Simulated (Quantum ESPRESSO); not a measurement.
AlAs:

```
As Al
1.0
     0.00000    2.83040    2.83040
     2.83040    0.00000    2.83040
     2.83040    2.83040    0.00000
As Al
1 1
Cartesian
  4.2456 4.2456 4.2456
  0.0000 0.0000 0.0000
```

Base run:

```yaml
Program: Quantum ESPRESSO 7.5
Functional: Q2D
Potentials_or_basis: PseudoDojo 0.4.1 SR PBE standard
Cutoff: 1143 eV
Density_cutoff: 4572 eV
k_mesh: 8 × 8 × 8
Occupations: fermi-dirac, width 0.05 eV
Spin: no spin polarisation
```

Its results: band gap on the k mesh 1.25 eV, indirect (least direct gap 1.83 eV); pressure -1.0 GPa.

Question: The run is repeated on the same cell with these changes: functional from Q2D to AM05. What comes out?

Answer: Band gap on the k mesh 1.40 eV, indirect (least direct gap 1.98 eV); pressure 0.8 GPa.

Caveats: the potentials were made for another functional, which shifts forces and pressure.

Wall times with 2 atoms in the input: AM05 band structure, 60 s; Q2D band structure, 62 s. They ran on one thread of Arm Neoverse V2. The times give a sense of scale, and aren't a controlled comparison. The hosts were shared with other jobs, which can slow a run.
